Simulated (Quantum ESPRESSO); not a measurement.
Runs of Quantum ESPRESSO 7.5 on MoS2. Symmetry: R3m, No. 160, trigonal system. The conventional cell has a = 3.163 Å, b = 3.163 Å, c = 18.370 Å, α = 90.00°, β = 90.00°, γ = 120.00°. Mo (site symmetry 3m) is surrounded by 6 S at 2.36 Å. S (site symmetry 3m) has 3 Mo at 2.36 Å as nearest neighbours. Around S (site symmetry 3m) lie 3 Mo at 2.36 Å. Measurements of this composition are mostly on another form, of space group No. 194.

```tsv
level	U	gap on the mesh (eV)	pressure (GPa)	moment (μB)	largest force (eV/Å)
PBE	-	(b)	8.9	0.00	1.27
PBE+U	Mo d U = 4 eV	(a)	9.1	0.00	1.28
PBE+U	Mo d U = 6 eV	none	28.3	2.00	2.29
PBE+U	Mo d U = 8 eV	none	32.0	2.00	2.71
PBE+U	Mo d U = 3 eV	0.91	9.0	0.00	1.27
```

Alike in all rows: task single point; potentials or basis GBRV 1.5 PBE; spin collinear, ferromagnetic start; cell as given; k mesh 7 × 7 × 7; cutoff (eV) 612; smearing gaussian 0.05 eV.

Fill in the values left out.

(a) 0.89; (b) 0.94.

Caveats: forces of over 1 eV/Å show positions far from the minimum, so gaps and moduli don't describe the material at rest; an odd mesh through Γ misses points on the zone boundary, where band edges often lie (some runs); the pressure on the cell as given is tens of GPa (some runs).

A k mesh can miss the band edges, and the runs leave out spin-orbit coupling on Mo.

A gap of «none» marks a metal or a gap under the smearing width.

Wall-clock times with 3 atoms in the input: PBE single point, 82 s; PBE+U single point (4 runs), 87 to 91 s each. They ran on 2 MPI ranks of Intel Xeon Platinum 8488C (Sapphire Rapids). This isn't a like-for-like benchmark. The hosts were shared with other jobs.
